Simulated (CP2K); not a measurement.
Runs of CP2K 2026.2 on CsGeI3. Symmetry: R3m, No. 160, trigonal system. The conventional cell has a = 8.358 Å, b = 8.358 Å, c = 10.610 Å, α = 90.00°, β = 90.00°, γ = 120.00°. Around Cs (site symmetry 3m) lie 12 I at 4.18 to 4.31 Å. I (site symmetry m) is surrounded by 1 Ge at 2.75 Å. Ge (site symmetry 3m) is surrounded by 3 I at 2.75 Å. 

```tsv
level	potentials or basis	smearing	EPS_DEFAULT	NGRIDS	points a segment of the path (NPOINTS)	bands added on the path	CUTOFF of the grids	pressure (GPa)	largest force (eV/Å)
r2SCAN	POTENTIAL_UZH Cs GTH-SCAN-q9, I GTH-SCAN-q7, Ge GTH-SCAN-q4; TZVP-MOLOPT-SCAN-GTH basis	fermi-dirac 0.05 eV	1.0E-10	5	6	6	675 Ry	0.2	0.17
LDA	GTH_POTENTIALS Cs GTH-PADE-q9, I GTH-PADE-q7, Ge GTH-PADE-q4; TZVP-MOLOPT-PBE-GTH basis	fermi-dirac 0.0259 eV	1.0E-10	5	6	4	450 Ry	(a)	0.07
TASK	POTENTIAL_UZH Cs GTH-SCAN-q9, I GTH-SCAN-q7, Ge GTH-SCAN-q4; TZVP-MOLOPT-SCAN-GTH basis	fermi-dirac 0.1 eV	1.0E-9	5	6	2	675 Ry	(b)	0.40
SCAN	POTENTIAL_UZH Cs GTH-SCAN-q9, I GTH-SCAN-q7, Ge GTH-SCAN-q4; TZVP-MOLOPT-SCAN-GTH basis	fermi-dirac 0.0259 eV	1.0E-9	4	8	6	675 Ry	0.2	0.06
```

Alike in all rows: task band structure; no spin polarisation; cell as given; k mesh 5 × 5 × 5.

**Question.** Estimate the missing entries.

**Answer.** (a) -1.2; (b) 4.5.

Caveats: the basis of atomic orbitals isn't converged, which shifts pressures, moduli and gaps; the potentials were made for another functional, which shifts forces and pressure (some runs).

Not every run made on this cell is shown here.

Wall-clock times with 5 atoms in the input: LDA band structure, 11 s; r2SCAN band structure, 21 s; TASK band structure, 21 s; SCAN band structure, 41 s. They ran on 3 MPI ranks of Arm Neoverse V1 or Arm Neoverse V2. Launch command: `OMP_NUM_THREADS=1 mpirun -n 3 cp2k.psmp -i csgei3_bands.inp -o csgei3_bands.out`. Each time covers all that its run computed. The hosts were shared with other jobs, which can slow a run.
